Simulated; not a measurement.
Zr: band structure with LDA

Zr:

```
Zr
1.0
    -1.81000    1.81000    1.81000
     1.81000   -1.81000    1.81000
     1.81000    1.81000   -1.81000
Zr
1
Cartesian
  0.0000 0.0000 0.0000
```

This isn't the form of Zr at room conditions, which is hcp.

```json
{
 "Program": "unnamed code",
 "Task": "band structure",
 "Functional": "LDA",
 "Potentials or basis": "all-electron LAPW, scalar-relativistic",
 "Cutoff": "178 eV (chosen from the basis error)",
 "Basis error allowed": "0.001 eV/atom",
 "k mesh": "10 × 10 × 10",
 "Occupations": "fermi-dirac, width 0.05 eV",
 "Spin": "no spin polarisation"
}
```

```json
{
 "Pressure": "-9.8 GPa",
 "Band gap along the path": "none (metal or under the smearing width)"
}
```

Levels at the corners of the path, in eV from the Fermi level:
| point | band 9 | band 10 | band 11 | band 12 | band 13 | band 14 |
| --- | --- | --- | --- | --- | --- | --- |
| Γ | -26.00 | -5.37 | 1.04 | 1.04 | 1.04 | 3.47 |
| H | -26.64 | -2.49 | -2.49 | 5.48 | 5.48 | 5.48 |
| N | -26.01 | -2.78 | -0.70 | 1.54 | 3.44 | 4.10 |
| Γ | -26.00 | -5.37 | 1.04 | 1.04 | 1.04 | 3.47 |
| P | -26.47 | -0.56 | -0.56 | -0.56 | 4.22 | 4.22 |
| H | -26.64 | -2.49 | -2.49 | 5.48 | 5.48 | 5.48 |

It took 3.9 s on 1 thread of Intel(R) Xeon(R) Platinum 8259CL CPU @ 2.50GHz (Skylake/Cascade Lake), on a shared host, peak memory 0.27 GiB.
